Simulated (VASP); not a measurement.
# MgSe (Fm-3m) in VASP: single point with HSE06

Aim: the single point of MgSe with HSE06.

Program: VASP 6.6.1. These are calculated values, not measurements. Logs are shortened: lines on timing, memory, paths and dates and some standing lists are left out, and cuts for length are marked.

### 1 The crystal as given

The structure is cubic, space group Fm-3m (No. 225). The conventional cell has a = 5.451 Å, b = 5.451 Å, c = 5.451 Å, α = 90.00°, β = 90.00°, γ = 90.00°. Around Se (site symmetry m-3m) lie 6 Mg at 2.73 Å. Mg (site symmetry m-3m) has 6 Se at 2.73 Å as nearest neighbours.

### 2 Single point, HSE06, spin-orbit coupling, no magnetisation

Contents of POSCAR:

```
MgSe
1.0
    0.0000000000      2.7255000000      2.7255000000
    2.7255000000      0.0000000000      2.7255000000
    2.7255000000      2.7255000000      0.0000000000
Se Mg
1 1
Direct
    0.5000000000      0.5000000000      0.5000000000
    0.0000000000      0.0000000000      0.0000000000
```

Contents of INCAR.step1:

```
ALGO     = Normal         # electronic algorithm
EDIFF    = 1E-5           # SCF threshold, eV
ENCUT    = 520            # plane-wave cutoff, eV
GGA      = PE             # functional
GGA_COMPAT= False        
ISIF     = 2              # what is computed and relaxed
ISMEAR   = 0              # smearing method
KPAR     = 4            
LASPH    = True           # aspherical terms in the spheres
LCHARG   = False          # write CHGCAR
LORBIT   = 11             # projections on sites
LREAL    = False          # projectors in reciprocal space
LSORBIT  = True           # spin-orbit coupling
LWAVE    = True           # write WAVECAR
MAGMOM   = 0 0 0 0 0 0    # initial moments
NBANDS   = 20             # bands
NELM     = 80             # most SCF steps
PREC     = Accurate       # precision mode
SIGMA    = 0.02           # smearing width, eV
```

Contents of INCAR.step2:

```
ALGO     = Normal         # electronic algorithm
EDIFF    = 1E-6           # SCF threshold, eV
ENCUT    = 520            # plane-wave cutoff, eV
GGA      = PE             # functional
GGA_COMPAT= False        
HFSCREEN = 0.2            # screening, 1/A
ISIF     = 2              # what is computed and relaxed
ISMEAR   = 0              # smearing method
ISTART   = 1            
KPAR     = 4            
LASPH    = True           # aspherical terms in the spheres
LCHARG   = False          # write CHGCAR
LHFCALC  = True           # exact exchange
LORBIT   = 11             # projections on sites
LREAL    = False          # projectors in reciprocal space
LSORBIT  = True           # spin-orbit coupling
LWAVE    = False          # write WAVECAR
MAGMOM   = 0 0 0 0 0 0    # initial moments
NBANDS   = 20             # bands
NELM     = 80             # most SCF steps
PREC     = Accurate       # precision mode
PRECFOCK = Fast         
SIGMA    = 0.02           # smearing width, eV
```

Contents of KPOINTS:

```
k-points
0
Gamma
  6 6 6
```

Potentials or basis: VASP PAW PBE potentials, release 64 (Se, Mg).

The run is started by

```bash
$ cat potpaw_PBE.64/Se/POTCAR potpaw_PBE.64/Mg/POTCAR > POTCAR
$ cp INCAR.step1 INCAR
$ mpirun -np 4 vasp_ncl > vasp.out
$ cp INCAR.step2 INCAR
$ mpirun -np 4 vasp_ncl > vasp.out
```

OUTCAR:

```text
EDIFF = 1E-6
   ENCUT = 520
   GGA = PE
   HFSCREEN = 0.2
   ISIF = 2
   ISMEAR = 0
   ISTART = 1
   LASPH = True
   LHFCALC = True
   LORBIT = 11
   LREAL = False
   LSORBIT = True
   NELM = 80
   PREC = Accurate
   PRECFOCK = Fast

 ion  position               nearest neighbor table
   1  0.500  0.500  0.500-   2 2.73   2 2.73   2 2.73   2 2.73   2 2.73   2 2.73
   2  0.000  0.000  0.000-   1 2.73   1 2.73   1 2.73   1 2.73   1 2.73   1 2.73

  LATTYP: Found a face centered cubic cell.
 ALAT       =     5.4510000000

  Lattice vectors:

 A1 = (   0.0000000000,   2.7255000000,   2.7255000000)
 A2 = (   2.7255000000,   0.0000000000,   2.7255000000)
 A3 = (   2.7255000000,   2.7255000000,   0.0000000000)

Analysis of symmetry for initial positions (statically):
=====================================================================
 Subroutine PRICEL returns:
 Original cell was already a primitive cell.

 Routine SETGRP: Setting up the symmetry group for a
 face centered cubic supercell.

 Subroutine GETGRP returns: Found 48 space group operations
 (whereof 48 operations were pure point group operations)
 out of a pool of 48 trial point group operations.

The static configuration has the point symmetry O_h .

Analysis of symmetry for dynamics (positions and initial velocities):
=====================================================================
 Subroutine PRICEL returns:
 Original cell was already a primitive cell.

 Routine SETGRP: Setting up the symmetry group for a
 face centered cubic supercell.

 Subroutine GETGRP returns: Found 48 space group operations
 (whereof 48 operations were pure point group operations)
 out of a pool of 48 trial point group operations.

The dynamic configuration has the point symmetry O_h .

Analysis of structural, dynamic, and magnetic symmetry:
=====================================================================
 Subroutine PRICEL returns:
 Original cell was already a primitive cell.

 Routine SETGRP: Setting up the symmetry group for a
 face centered cubic supercell.

 Subroutine GETGRP returns: Found 48 space group operations
 (whereof 48 operations were pure point group operations)
 out of a pool of 48 trial point group operations.

The overall configuration has the point symmetry O_h .

 Subroutine INISYM returns: Found 48 space group operations
 (whereof 48 operations are pure point group operations),
 and found     1 'primitive' translations

----------------------------------------------------------------------------------------

                                     Primitive cell

  volume of cell :      40.4919

  direct lattice vectors                    reciprocal lattice vectors
     0.000000000  2.725500000  2.725500000    -0.183452578  0.183452578  0.183452578
     2.725500000  0.000000000  2.725500000     0.183452578 -0.183452578  0.183452578
     2.725500000  2.725500000  0.000000000     0.183452578  0.183452578 -0.183452578

  length of vectors
     3.854439064  3.854439064  3.854439064     0.317749185  0.317749185  0.317749185

  position of ions in fractional coordinates (direct lattice)
     0.500000000  0.500000000  0.500000000
     0.000000000  0.000000000  0.000000000

  ion indices of the primitive-cell ions
   primitive index   ion index
                 1           1
                 2           2

----------------------------------------------------------------------------------------

 KPOINTS: k-points

Automatic generation of k-mesh.
 Grid dimensions read from file:
 generate k-points for:    6    6    6

 Generating k-lattice:

  Cartesian coordinates                     Fractional coordinates (reciprocal lattice)
    -0.030575430  0.030575430  0.030575430     0.166666667  0.000000000  0.000000000
     0.030575430 -0.030575430  0.030575430     0.000000000  0.166666667  0.000000000
[... 79 lines left out ...]
   NKREDY  =     1    reduce k-point grid by
   NKREDZ  =     1    reduce k-point grid by
   AEXX    =    0.2500 exact exchange contribution
   HFSCREEN=    0.2000 screening length (either q_TF or 0.3 A-1)
   HFSCREENC=   0.2000 screening length for correlation (either q_TF or 0.3 A-1)
   ENCUTFOCK=  -1.0 apply spherical cutoff to Coloumb kernel
   IVDW    =     0    specifies the selected vdW correction
   LEPSILON=     F    determine dielectric tensor
   LRPA    =     F    only Hartree local field effects (RPA)
 Gauss-broadening in eV      SIGMA  =   0.02
  energy-cutoff  :      520.00
  volume of cell :       40.49
 maximum number of plane-waves:      2226
 NGX is ok and might be reduce to    30
  NGX = 16; NGY = 16; NGZ = 16

 number of electron       8.0000001 magnetization       0.0000000      0.0000000     -0.0000000

 number of electron       8.0000001 magnetization      -0.0000000     -0.0000000      0.0000000

 number of electron       8.0000001 magnetization      -0.0000000     -0.0000000     -0.0000000

 number of electron       8.0000001 magnetization       0.0000000      0.0000000      0.0000000

 Free energy of the ion-electron system (eV)
  ---------------------------------------------------
  ext. energy  EPLUGINS =         0.00000000
  ---------------------------------------------------
  free energy    TOTEN  =        -8.80204025 eV

  energy without entropy =       -8.80204025  energy(sigma->0) =       -8.80204025

 E-fermi :   2.8720     XC(G=0):  -7.8815

 val. band max:        2.7692197762   @ k =   0.0000   0.0000   0.0000
 cond. band min:       5.2869697869   @ k =   0.5000   0.5000   0.0000
 fundamental gap:      2.5177500106
 Fermi energy:         2.8720354351

 k-point     1 :       0.0000    0.0000    0.0000
  band No.  band energies     occupation
      1     -11.5518      1.00000
      2     -11.5518      1.00000
      3       2.3193      1.00000
      4       2.3193      1.00000
      5       2.7692      1.00000
      6       2.7692      1.00000
[... 357 lines left out ...]
     19      17.9497      0.00000
     20      17.9497      0.00000

------------------------ aborting loop because EDIFF is reached ----------------------------------------

  FORCE on cell =-STRESS in cart. coord.  units (eV):
  Direction    XX          YY          ZZ          XY          YZ          ZX
  --------------------------------------------------------------------------------------
  -------------------------------------------------------------------------------------
  Total        0.0602881      0.0602881      0.0602881     -0.0000000      0.0000000     -0.0000000
  in kB        2.3854677      2.3854677      2.3854677     -0.0000000      0.0000000     -0.0000000
  external PRESSURE =       2.3854677 kB  Pullay stress =       0.0000000 kB

 VOLUME and BASIS-vectors are now :
 -----------------------------------------------------------------------------
  energy-cutoff  :      520.00
  volume of cell :       40.49
      direct lattice vectors                 reciprocal lattice vectors
     0.000000000  2.725500000  2.725500000    -0.183452578  0.183452578  0.183452578
     2.725500000  0.000000000  2.725500000     0.183452578 -0.183452578  0.183452578
     2.725500000  2.725500000  0.000000000     0.183452578  0.183452578 -0.183452578

 POSITION                                       TOTAL-FORCE (eV/Angst)
 -----------------------------------------------------------------------------------
      2.72550      2.72550      2.72550         0.000000     -0.000000      0.000000
      0.00000      0.00000      0.00000        -0.000000      0.000000     -0.000000
 -----------------------------------------------------------------------------------
    total drift:                                0.000000      0.000000      0.000000

  FREE ENERGIE OF THE ION-ELECTRON SYSTEM (eV)
  ---------------------------------------------------
  free  energy   TOTEN  =        -8.8020402521 eV

  energy  without entropy=       -8.8020402521  energy(sigma->0) =       -8.80204025

 Spin-Orbit-Coupling matrix elements

 Ion:    1  E_soc:     -0.0337589
 l=   1
     0.0000000    -0.0056239    -0.0056239
    -0.0056239     0.0000000    -0.0056239
    -0.0056239    -0.0056239     0.0000000
 l=   2
     0.0000000    -0.0000004     0.0000000    -0.0000004    -0.0000022
    -0.0000004     0.0000000    -0.0000017    -0.0000004    -0.0000006
     0.0000000    -0.0000017     0.0000000    -0.0000017     0.0000000
    -0.0000004    -0.0000004    -0.0000017     0.0000000    -0.0000006
    -0.0000022    -0.0000006     0.0000000    -0.0000006     0.0000000
 l=   3
     0.0000000     0.0000000     0.0000000     0.0000000     0.0000000     0.0000000     0.0000000
     0.0000000     0.0000000     0.0000000     0.0000000     0.0000000     0.0000000     0.0000000
     0.0000000     0.0000000     0.0000000     0.0000000     0.0000000     0.0000000     0.0000000
     0.0000000     0.0000000     0.0000000     0.0000000     0.0000000     0.0000000     0.0000000
     0.0000000     0.0000000     0.0000000     0.0000000     0.0000000     0.0000000     0.0000000
     0.0000000     0.0000000     0.0000000     0.0000000     0.0000000     0.0000000     0.0000000
     0.0000000     0.0000000     0.0000000     0.0000000     0.0000000     0.0000000     0.0000000

 Ion:    2  E_soc:     -0.0000586
 l=   1
     0.0000000    -0.0000097    -0.0000097
    -0.0000097     0.0000000    -0.0000097
    -0.0000097    -0.0000097     0.0000000
 l=   2
     0.0000000     0.0000000     0.0000000     0.0000000    -0.0000001
     0.0000000     0.0000000    -0.0000001     0.0000000    -0.0000000
     0.0000000    -0.0000001     0.0000000    -0.0000001     0.0000000
     0.0000000     0.0000000    -0.0000001     0.0000000    -0.0000000
    -0.0000001    -0.0000000     0.0000000    -0.0000000     0.0000000
 l=   3
     0.0000000     0.0000000     0.0000000     0.0000000     0.0000000     0.0000000     0.0000000
     0.0000000     0.0000000     0.0000000     0.0000000     0.0000000     0.0000000     0.0000000
     0.0000000     0.0000000     0.0000000     0.0000000     0.0000000     0.0000000     0.0000000
     0.0000000     0.0000000     0.0000000     0.0000000     0.0000000     0.0000000     0.0000000
     0.0000000     0.0000000     0.0000000     0.0000000     0.0000000     0.0000000     0.0000000
     0.0000000     0.0000000     0.0000000     0.0000000     0.0000000     0.0000000     0.0000000
     0.0000000     0.0000000     0.0000000     0.0000000     0.0000000     0.0000000     0.0000000

 total charge

# of ion       s       p       d       tot
------------------------------------------
    1        1.444   2.560   0.010   4.014
    2        0.135   0.120   0.034   0.289
--------------------------------------------------
tot          1.578   2.680   0.044   4.303

 magnetization (x)

# of ion       s       p       d       tot
------------------------------------------
    1        0.000   0.000   0.000   0.000
    2       -0.000   0.000  -0.000  -0.000
--------------------------------------------------
tot         -0.000   0.000  -0.000  -0.000

 magnetization (y)

# of ion       s       p       d       tot
------------------------------------------
    1        0.000   0.000  -0.000   0.000
    2       -0.000   0.000   0.000  -0.000
--------------------------------------------------
tot         -0.000   0.000   0.000   0.000

 magnetization (z)

# of ion       s       p       d       tot
------------------------------------------
    1        0.000  -0.000   0.000  -0.000
    2        0.000   0.000   0.000   0.000
--------------------------------------------------
tot          0.000  -0.000   0.000  -0.000
```

It took 3 min on 4 MPI ranks of Intel Xeon 6975P-C (Granite Rapids), shared host; peak memory 0.36 GiB.

Results:

| Quantity | Value |
| --- | --- |
| Free energy | -8.8020 eV |
| Pressure | 0.2 GPa |
| Valence electrons inside the program's atomic spheres | Se 4.01; Mg 0.29 |

Caveat: the PAW data sets were made with another functional, which shifts forces and pressure a little.

### 3 For comparison

An earlier run on the cell as given: functional PBE; potentials or basis VASP PAW PBE potentials, release 64 (Se, Mg); cutoff 520 eV; k mesh 8 × 8 × 8; occupations fermi-dirac, width 0.05 eV; no spin polarisation.

- Pressure: 1.9 GPa
- Band gap on the k mesh: 1.80 eV, indirect (least direct gap 2.60 eV)
